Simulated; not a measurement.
## HBr: energy along a strain

HBr, Fmmm, a = 5.555 Å, b = 5.640 Å, c = 6.063 Å (as given, not relaxed at this level: -8.5 GPa). The structure is a COD entry; whether it is the stable form wasn't checked. The program: PBEsol, PAW, 420 eV, Γ-centred 14×14×14 mesh on 2 atoms, Gaussian smearing 0.15 eV; no spin polarisation. Cell vectors (Å): 0.000 2.820 3.031; 2.777 0.000 3.031; 2.777 2.820 0.000. The cell is strained by x per cent times the pattern (0 0 0 1 0 0) in the order xx yy zz yz xz xy (engineering shears), with fractional coordinates held. y is the free energy over the start, V0 = 23.744 Å³/atom. Symmetry makes y even in x. Points with a strain past 8.5 % were computed too (4) and aren't used here.

```
x (%) y (meV/atom)
-7.50          2.86
 0.00          0.00
 1.87             ?
 3.75          0.72
 5.62          1.61
```

Problem. Fit y = c2 x² + c4 x⁴ to the other rows, get the stiffness along the pattern, and predict the missing energy.

Solution. Least squares on the rows shown. y = 0.05121 x² − 6.558×10⁻⁶ x⁴. The clamped-ion stiffness p·C·p = 2 × 0.5121 eV × 160.2 / 23.744 Å³ = 6.9 GPa, which is C44 in these axes (second derivative at the start, which stands under stress). At x = 1.87 the fit asked for gives 0.18 meV/atom. The run gave 0.18 meV/atom, the same to the digits shown.

Timing: 9 of the runs behind this (PBEsol single point; inputs of 2 atoms) needed 7.5 to 20 s of wall time each (median 18 s), on one thread of Arm Neoverse V2. Launch command: `dft run input.yaml --threads 1 --pin off --max-ram 2560MiB --backend cpu --events-out ev --progress --plain --runs-dir out`. The hosts were shared, and the program was a development build.
